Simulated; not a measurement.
# What moves the field gradients of Th7Rh3?

Cell of run 1: a COD entry, atoms as given.

Space group P6_3mc (No. 186); a = 10.0280, c = 6.2930 Å, γ = 120.00°.

| site | Wyckoff | site symmetry | x | y | z |
| --- | --- | --- | --- | --- | --- |
| Th1 | 6c | .m. | 0.5440 | 0.4560 | 0.0300 |
| Th7 | 2b | 3m. | 0.3333 | 0.6667 | 0.0600 |
| Th9 | 6c | .m. | 0.1260 | 0.8740 | 0.2500 |
| Rh | 6c | .m. | 0.8150 | 0.1850 | 0.3100 |

One atom of each set is listed.

Relaxed positions (PBE, cell held):

Th1 (0.5430, 0.4570, 0.0409)
Th7 (0.3333, 0.6667, 0.0680)
Th9 (0.1276, 0.8724, 0.2457)
Rh (0.8138, 0.1862, 0.3007)

All runs are DFT with the program (plane waves and PAW, scalar-relativistic unless spin–orbit coupling is named, Γ-centred meshes, Fermi–Dirac smearing where given) in this cell.

Run 1: PBE, atoms as given; 420 eV, 4×4×5 k-points, smearing 0.05 eV.
Run 2: PBE, atoms relaxed; 420 eV, 4×4×5 k-points, smearing 0.05 eV.
Run 3: r2SCAN, at the relaxed atoms; 500 eV, 4×4×5 k-points, smearing 0.05 eV.

| run | Th1 V_zz (η) | Th7 V_zz (η) | Th9 V_zz (η) | Rh V_zz (η) |
| --- | --- | --- | --- | --- |
| 1 | 19.52 (0.32) | -0.45 (0.00) | 16.45 (0.23) | 8.86 (0.31) |

The results of the other runs, out of order. V_zz in 10²¹ V/m².

```csv
result,Th1 V_zz (η),Th7 V_zz (η),Th9 V_zz (η),Rh V_zz (η)
A,18.56 (0.37),-3.36 (0.00),15.66 (0.10),9.25 (0.55)
B,19.78 (0.32),-4.27 (0.00),15.32 (0.25),10.85 (0.56)
```

(1) Which result belongs to which run?

## Answers

(1) A is run 2, B is run 3. Taken one at a time, the positions of the atoms (as given or relaxed) move the tensors on these sites by up to 2.91 (largest principal value of the change, on Th7), the functional (r2SCAN with its higher cutoff) by 1.61 (Rh). Without a gap such differences can lie within the error of the k-mesh, so this order isn't firm.

Leaving out spin–orbit coupling shifts gradients on Th by tens of per cent. With these PAW files V_zz is typically within 2 to 3 % of all-electron values, but misses above 10 % occur on Rh. In runs 1, 2, 3 there is no gap above 0.1 eV, so the gradients can move by 10 % or more with the k-mesh. In run 1 the atoms aren't at the calculated equilibrium (largest force 0.33 eV/Å).

Timing: 3 timed runs behind this (inputs of 20 atoms) took 2.4 to 7.8 min of wall time each, on one thread of Intel Xeon Platinum 8375C (Ice Lake). Launch command: `dft run input.yaml --threads 1 --pin off --max-ram 3072MiB --backend cpu --events-out ev --progress --plain --runs-dir out`. The hosts were shared with other jobs. The program was a development build.
